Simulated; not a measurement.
Input of a run:

Contents of input.yaml:

```yaml
crystal:
  lattice:
    - [3.48734955, 0.0, 0.0]
    - [0.0, 3.48734955, 0.0]
    - [0.0, 0.0, 11.38042621]
  atoms:
    - { symbol: Ge, position: [0.5, 0.5, 0.0] }
    - { symbol: Ge, position: [0.0, 0.0, 0.5] }
    - { symbol: S, position: [0.5, 0.0, 0.12345634] }
    - { symbol: S, position: [0.5, 0.0, 0.62345634] }
    - { symbol: S, position: [0.0, 0.5, 0.37654366] }
    - { symbol: S, position: [0.0, 0.5, 0.87654366] }
hamiltonian:
  xc: lda
  pseudopotentials: { kind: paw }
kpoints:
  mp_grid: { grid: [8, 8, 3] }
scf:
  occupations: { method: fermi_dirac, width: 0.05 }
output:
  forces: true
  stress: true
  eigenvalues: true
  write_density: true
  write_potential: true
  elf: true
  volumetric_format: npy
relax:
  f_tol: 0.01
  max_steps: 40
  cell: { stress_tol: 0.05 }
```

Potentials or basis: built-in PAW.

Run with:

```sh
$ dft run input.yaml --threads 2 --pin off --max-ram 5632MiB --backend cpu --events-out ev --progress --plain --runs-dir out
```

Q: Estimate the relaxed volume.

A: 20.75 Å³/atom.

Q: What does it give for the band gap on the k mesh?

A: 0.96 eV, indirect (least direct gap 1.11 eV).

The path:
```
step  energy change (eV)  largest force (eV/Å)  volume (Å³)
   1              0.0000                0.0348       138.40
   2             -0.0400                0.2892       123.81
   3             -0.0876                0.0799       126.90
   4             -0.0911                0.1189       125.57
   5             -0.0976                0.0164       124.44
   6             -0.0977                0.0004       124.50
   7             -0.0958                0.0007       124.50
```

Caveat: odd divisions of the mesh miss points on the zone boundary, where band edges often lie, so the gap on the mesh can be too wide; the plane-wave basis is chosen anew once the cell has moved, so the energies of steps on either side of that aren't comparable; the PAW data sets come from PBE, with cores solved anew for the run's functional, which leaves a small shift of forces and pressure. A k mesh can miss the band edges.
